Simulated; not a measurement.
# PdRh (R-3m): further runs

Runs on PdRh. Level: PBE. Tasks: single point, equation of state.

Program: an electronic-structure code. These are calculated values, not measurements. Logs are shortened: lines on timing, memory, paths and dates and some standing lists are left out, and cuts for length are marked.

## Step 1: The structure

It takes space group R-3m (No. 166, trigonal). The conventional cell has a = 2.758 Å, b = 2.758 Å, c = 13.486 Å, α = 90.00°, β = 90.00°, γ = 120.00°. Pd (site symmetry -3m) is surrounded by 6 Rh at 2.75 Å and 6 Pd at 2.76 Å. Rh (site symmetry -3m) is surrounded by 6 Pd at 2.75 Å and 6 Rh at 2.76 Å.

The cell comes from a database or a generator and needn't be the stable form of this composition.

## Step 2: Single point, PBE, 13.92 Å³/atom (volume scaled by 0.94)

Contents of input.yaml:

```yaml
crystal:
  lattice:
    - [1.3510598284, 0.7800347556, 4.4034805867]
    - [-1.3510598284, 0.7800347556, 4.4034805867]
    - [0.0, -1.5600695113, 4.4034805867]
  atoms:
    - { symbol: Pd, position: [0.0, 0.0, 0.0] }
    - { symbol: Rh, position: [0.5, 0.5, 0.5] }
hamiltonian:
  xc: pbe
  pseudopotentials: { kind: paw }
kpoints:
  mp_grid: { grid: [11, 11, 11] }
scf:
  occupations: { method: fermi_dirac, width: 0.05 }
output:
  forces: true
  stress: true
  eigenvalues: true
  write_density: true
  write_potential: true
  elf: true
  volumetric_format: npy
```

Potentials or basis: built-in PAW.

Run with:

```sh
> dft run input.yaml --threads 2 --pin off --max-ram 5632MiB --backend cpu --events-out ev --progress --plain --runs-dir out
```

Standard output:

```text
Warning: RAYON_NUM_THREADS=2 ignored (pool sized by the plan → 2); use --threads N
basis.fft_grid_basis auto: the FFT boxes are laid along the combinations [[1, -1, 0], [0, 1, 0], [0, -1, 1]] of the cell's own vectors, 2.702, 4.672 and 2.702 Å long. The dense box has 20×32×20 points. Along the cell's own vectors, as sized, it would have 32×32×32, 2.56 times as many. Of the 12 symmetry operations that the crystal satisfies within crystal.symmetry.tolerance (time reversal apart; of a slab, those that keep its plane) the dense box along the cell's own vectors carries 12, and the one as laid loses 8 of those. basis.fft_grid_basis: typed keeps the cell's own vectors: state it where this run's energies or levels are differenced outside the engine with another run's, or held beside a run that keeps those vectors. Those combinations have planes normal to reciprocal vector 3, as the cell's own vectors have. Each planar average written beside output.write_density, output.write_potential has a row for each plane of the box: 20. The volumetric files lie along those combinations, not along the cell's own vectors: a cube or XSF file states them, and fields.json those of NumPy files.
Engine: dft, aarch64-unknown-linux-gnu
Pseudopotentials: kind: paw
Pseudopotential: Pd, paw, valence charge 18, recommended cutoff 420 eV (normal), Pd.paw
Pseudopotential: Rh, paw, valence charge 17, recommended cutoff 420 eV (normal), Rh.paw
Functional definition: PBE
  parameter kappa = 0.804
  parameter beta = 0.06672455060314922
  exchange = pbe_x(kappa = kappa, mu = beta*pi^2/3)
  correlation = pbe_c(beta = beta)
Crystal: 2 atoms, lattice volume = 27.844 Å³
Basis set: ecut = 420 eV, 549 PW (Γ), FFT grids on a1−a2, a2, −a2+a3, exchange–correlation on 40×64×40 points (8 copies of the dense FFT grid, shifted against one another)
Bands: 22, of which v1, the nominal top of the filled ones, is band 18 counted from 1 (17 counted from 0)
Symmetry: 12 space group operations
Space group: R-3m (ITA 166), of the structure as read, at distance tolerance 3.0e-5 Å
k-points: 146 of 1331
Non-local potential: Pd, projectors of the file, l = 0: 2, l = 1: 2, l = 2: 2, l = 3: 1
Non-local potential: Rh, projectors of the file, l = 0: 3, l = 1: 2, l = 2: 2, l = 3: 1
PAW form: soft (Blöchl's): semilocal exchange-correlation on the pseudo side does not see the compensation charge
PAW one-centre angular grid: Pd, 590 points (default); XC on 64 Gauss nodes
PAW one-centre angular grid: Rh, 590 points (default); XC on 64 Gauss nodes
Initial density: superposition of atomic densities (neutral atoms: chi_scale 0, normalization atom), corrected by the library's trained network
Initial wavefunctions: pseudopotential atomic-orbital guess
Functional: x = pbe(κ = 0.804, μ = 0.2195149727645171), c = pbe(β = 0.06672455060314922)
SCF iter   1: F=—  HF=-13375.528416 eV  |F-HF|=—  |Δ(HF+E_count)|=         —  Δρ=6.67e-3  dr2=1.10e-2  ethr=1.77e-3  ⟨swp⟩=5.8  Hψ=15251  notcnv=0
preconditioner: auto → none  [metal: Δε(μ)=0.010 eV  Ē_g=9.543 eV  σ=0.050 eV  W_gap=0.05  n_scr=8 (ndim 8)  ℏωp=30.7 eV  f_vac=0.000  D(μ)=3.95/eV (n_scr^D=60)  sad-step TF]
SCF iter   2: F=—  HF=-13375.527951 eV  |F-HF|=—  |Δ(HF+E_count)|=   4.65e-4  Δρ=3.87e-3  dr2=5.06e-3  ethr=3.14e-5  ⟨swp⟩=1.1  Hψ=4448  notcnv=0
SCF iter   3: F=—  HF=-13375.527691 eV  |F-HF|=—  |Δ(HF+E_count)|=   2.60e-4  Δρ=6.71e-4  dr2=1.56e-4  ethr=1.44e-5  ⟨swp⟩=1.0  Hψ=3212  notcnv=0
SCF iter   4: F=—  HF=-13375.527660 eV  |F-HF|=—  |Δ(HF+E_count)|=   3.13e-5  Δρ=2.02e-4  dr2=4.03e-6  ethr=4.46e-7  ⟨swp⟩=2.4  Hψ=4857  notcnv=0
SCF iter   5: F=—  HF=-13375.527669 eV  |F-HF|=—  |Δ(HF+E_count)|=   8.94e-6  Δρ=4.76e-5  dr2=4.92e-7  ethr=1.15e-8  ⟨swp⟩=2.3  Hψ=5389  notcnv=0
SCF iter   6: F=-13375.527669 eV  HF=-13375.527669 eV  |F-HF|=8.40e-10  |Δ(HF+E_count)|=   1.27e-8  Δρ=7.11e-6  dr2=3.87e-9  ethr=2.86e-10  ⟨swp⟩=7.1  Hψ=18381  notcnv=0
SCF 1 converged in 6 iterations: F = -13375.527669 eV  dr2 = 3.87e-9
SCF converged after 6 iterations
Free energy (F): -13375.527669 eV
Harris-Foulkes:  -13375.527669 eV  (|F-HF|=8.40e-10)
Internal energy: -13375.497195 eV  (E = F + TS)
E sigma→0 (E₀):  -13375.512432 eV
Entropy (-TS):   -0.030475 eV (-15.237 meV/atom)
Fermi energy:    21.802248 eV
--- Per-component energies (eV) ---
  E_band       = -201.829966
  E_kinetic    = 1088.779017
  E_local      = -3252.150354  (includes V_loc(G=0)·N_el)
  E_nonlocal   = 571.972274
  E_hartree    = 1240.800581
  E_xc         = -391.449984
  E_vxc        = -491.406433  (∫ρ·V_xc dr)
  E_paw        = -7337.210218  (= ΣΔE_a)
  E_vpaw       = -600.628516  (= ΣTr[D̂ρ^β])
  E_aug_tail   = 0.001109  (compensation charges beyond the density's cutoff)
  E_ewald      = -5296.239619
  E_smearing   = -0.030475  (= −TS)
  E_closure    = 0.000000  (closes the sum)
  Σ components = -13375.527669   (vs F -13375.527669, Δ=0.00e0)
--- Forces (eV/Å), atoms counted from 1 ---
  atom   1  Pd     0.00000000     0.00000000     0.00000000
  atom   2  Rh     0.00000000     0.00000000    -0.00000000
  max |Σ_I F_I| component: 2.95e-29 eV/Å
--- Stress (GPa, compression-positive) ---
       12.131854       0.000000       0.000000
        0.000000      12.131854      -0.000000
        0.000000      -0.000000      13.283894
  P = ⅓ Tr σ = 12.5159 GPa (125.159 kbar)
--- Band table (eV; the first three rows and the last of 146) ---
  k-point 0: bands = ["-62.8219", "-56.7944", "-28.6493", "-28.3073", "-28.3073", "-24.6004", "-24.4243", "-24.4243", "13.9801", "15.8219", "18.4489", "18.4489", "18.6720", "18.7224", "18.7224", "20.5208", "20.5208", "22.0988", "22.0988", "22.5528", "29.9131", "37.5124"]
  k-point 1: bands = ["-62.8182", "-56.7888", "-28.6437", "-28.3380", "-28.3147", "-24.5966", "-24.4677", "-24.4347", "14.2735", "16.0454", "18.2972", "18.5387", "18.6176", "18.7952", "18.8642", "20.3196", "20.5742", "20.8219", "22.0087", "24.1299", "29.9294", "37.8390"]
  k-point 2: bands = ["-62.8083", "-56.7739", "-28.6288", "-28.4202", "-28.3347", "-24.5864", "-24.5832", "-24.4625", "15.0749", "16.6046", "17.9463", "18.1173", "19.0184", "19.0580", "19.2724", "19.5371", "20.1551", "20.7952", "21.7716", "25.9500", "30.1550", "37.4304"]
  k-point 145: bands = ["-62.8180", "-56.7893", "-28.6267", "-28.3384", "-28.3145", "-24.6210", "-24.4675", "-24.4352", "15.9178", "16.0828", "18.0700", "18.2764", "18.8368", "18.9138", "19.1967", "19.4570", "20.0835", "20.4528", "21.2893", "21.6020", "36.5521", "37.2763"]
```

Wall time 2.7 s (2 threads of Arm Neoverse V2, shared host); peak memory 0.36 GiB.

Results:

| Item | Value |
| --- | --- |
| Free energy | -13375.5277 eV |
| Pressure | 12.5 GPa |
| Band gap on the k mesh | none (metal or under the smearing width) |

## Step 3: Single point, PBE, 14.22 Å³/atom (volume scaled by 0.96)

Contents of input.yaml:

```yaml
crystal:
  lattice:
    - [1.3605746477, 0.7855281391, 4.4344920351]
    - [-1.3605746477, 0.7855281391, 4.4344920351]
    - [0.0, -1.5710562783, 4.4344920351]
  atoms:
    - { symbol: Pd, position: [0.0, 0.0, 0.0] }
    - { symbol: Rh, position: [0.5, 0.5, 0.5] }
hamiltonian:
  xc: pbe
  pseudopotentials: { kind: paw }
kpoints:
  mp_grid: { grid: [11, 11, 11] }
scf:
  occupations: { method: fermi_dirac, width: 0.05 }
output:
  forces: true
  stress: true
  eigenvalues: true
```

Potentials or basis: built-in PAW.

Run with:

```sh
> dft run input.yaml --threads 2 --pin off --max-ram 5632MiB --backend cpu --events-out ev --progress --plain --runs-dir out
```

It took 1.9 s on 2 threads of Arm Neoverse V2, shared host; peak memory 0.36 GiB.

It converged, with:

* Free energy: -13375.5636 eV
* Pressure: 7.0 GPa
* Band gap on the k mesh: none (metal or under the smearing width)

## Step 4: Single point, PBE, 14.51 Å³/atom (volume scaled by 0.98)

Edit input.yaml of step 3 so:

```diff
@@ -2,5 +2,5 @@
   lattice:
-    - [1.3605746477, 0.7855281391, 4.4344920351]
-    - [-1.3605746477, 0.7855281391, 4.4344920351]
-    - [0.0, -1.5710562783, 4.4344920351]
+    - [1.3699582177, 0.7909457458, 4.4650757053]
+    - [-1.3699582177, 0.7909457458, 4.4650757053]
+    - [0.0, -1.5818914915, 4.4650757053]
   atoms:
```

Run with:

```sh
> dft run input.yaml --threads 2 --pin off --max-ram 5632MiB --backend cpu --events-out ev --progress --plain --runs-dir out
```

It took 1.8 s on 2 threads of Arm Neoverse V2, shared host; peak memory 0.36 GiB.

The run converged. Its results:

```
Free energy            : -13375.5805 eV
Pressure               : 2.2 GPa
Band gap on the k mesh : none (metal or under the smearing width)
```

## Step 5: Single point, PBE, 14.81 Å³/atom

Edit input.yaml of step 4 so:

```diff
@@ -2,5 +2,5 @@
   lattice:
-    - [1.3699582177, 0.7909457458, 4.4650757053]
-    - [-1.3699582177, 0.7909457458, 4.4650757053]
-    - [0.0, -1.5818914915, 4.4650757053]
+    - [1.3792149729, 0.7962901359, 4.4952460509]
+    - [-1.3792149729, 0.7962901359, 4.4952460509]
+    - [0.0, -1.5925802718, 4.4952460509]
   atoms:
@@ -19 +19,5 @@
   eigenvalues: true
+  write_density: true
+  write_potential: true
+  elf: true
+  volumetric_format: npy
```

Run with:

```sh
> dft run input.yaml --threads 2 --pin off --max-ram 5632MiB --backend cpu --events-out ev --progress --plain --runs-dir out
```

Wall time 2.6 s (2 threads of Arm Neoverse V2, shared host); peak memory 0.37 GiB.

Results (log left out):

| Item | Value |
| --- | --- |
| Free energy | -13375.5807 eV |
| Pressure | -2.0 GPa |
| Band gap on the k mesh | none (metal or under the smearing width) |

## Step 6: Single point, PBE, 15.11 Å³/atom (volume scaled by 1.02)

Contents of input.yaml:

```yaml
crystal:
  lattice:
    - [1.3883491131, 0.8015637342, 4.5250167599]
    - [-1.3883491131, 0.8015637342, 4.5250167599]
    - [0.0, -1.6031274684, 4.5250167599]
  atoms:
    - { symbol: Pd, position: [0.0, 0.0, 0.0] }
    - { symbol: Rh, position: [0.5, 0.5, 0.5] }
hamiltonian:
  xc: pbe
  pseudopotentials: { kind: paw }
kpoints:
  mp_grid: { grid: [11, 11, 11] }
scf:
  occupations: { method: fermi_dirac, width: 0.05 }
output:
  forces: true
  stress: true
  eigenvalues: true
```

Potentials or basis: built-in PAW.

Run with:

```sh
> dft run input.yaml --threads 2 --pin off --max-ram 5632MiB --backend cpu --events-out ev --progress --plain --runs-dir out
```

Run time: 1.9 s. Hardware: 2 threads of Arm Neoverse V2, shared host; peak memory 0.36 GiB.

The run converged. Its results:

* Free energy: -13375.5661 eV
* Pressure: -5.8 GPa
* Band gap on the k mesh: none (metal or under the smearing width)

## Step 7: Single point, PBE, 15.40 Å³/atom (volume scaled by 1.04)

Edit input.yaml of step 6 so:

```diff
@@ -2,5 +2,5 @@
   lattice:
-    - [1.3883491131, 0.8015637342, 4.5250167599]
-    - [-1.3883491131, 0.8015637342, 4.5250167599]
-    - [0.0, -1.6031274684, 4.5250167599]
+    - [1.3973646197, 0.8067688394, 4.554400809]
+    - [-1.3973646197, 0.8067688394, 4.554400809]
+    - [0.0, -1.6135376787, 4.554400809]
   atoms:
@@ -19 +19,5 @@
   eigenvalues: true
+  write_density: true
+  write_potential: true
+  elf: true
+  volumetric_format: npy
```

Run with:

```sh
> dft run input.yaml --threads 2 --pin off --max-ram 5632MiB --backend cpu --events-out ev --progress --plain --runs-dir out
```

It took 2.8 s on 2 threads of Arm Neoverse V2, shared host; peak memory 0.37 GiB.

The run converged. Its results:

- Free energy: -13375.5386 eV
- Pressure: -9.0 GPa
- Band gap on the k mesh: none (metal or under the smearing width)

## Step 8: Single point, PBE, 15.70 Å³/atom (volume scaled by 1.06)

Contents of input.yaml:

```yaml
crystal:
  lattice:
    - [1.4062652712, 0.8119076329, 4.5834105134]
    - [-1.4062652712, 0.8119076329, 4.5834105134]
    - [0.0, -1.6238152659, 4.5834105134]
  atoms:
    - { symbol: Pd, position: [0.0, 0.0, 0.0] }
    - { symbol: Rh, position: [0.5, 0.5, 0.5] }
hamiltonian:
  xc: pbe
  pseudopotentials: { kind: paw }
kpoints:
  mp_grid: { grid: [11, 11, 11] }
scf:
  occupations: { method: fermi_dirac, width: 0.05 }
output:
  forces: true
  stress: true
  eigenvalues: true
```

Run with:

```sh
> dft run input.yaml --threads 2 --pin off --max-ram 5632MiB --backend cpu --events-out ev --progress --plain --runs-dir out
```

It took 1.9 s on 2 threads of Arm Neoverse V2, shared host; peak memory 0.36 GiB.

The run converged. Its results:

```
Free energy            : -13375.4998 eV
Pressure               : -11.9 GPa
Band gap on the k mesh : none (metal or under the smearing width)
```

## Step 9: Equation of state, PBE

Potentials or basis: built-in PAW.

This step only gathers the single runs of the series.

Results:

| Item | Value |
| --- | --- |
| Equilibrium volume | 14.66 Å³/atom |
| Bulk modulus at fixed shape and positions | 210 GPa |
| Pressure derivative of the bulk modulus | 5.4 |

Energy against volume, from the lowest point:
```
volume (Å³/atom)  energy (meV/atom)
          13.922              26.50
          14.218               8.54
          14.515               0.08
          14.811               0.00
          15.107               7.29
          15.403              21.03
          15.699              40.46
```

Caveat: the cell was scaled at fixed shape and fractional positions, which overstates the stiffness of a crystal with free parameters, most of all of layers and chains.
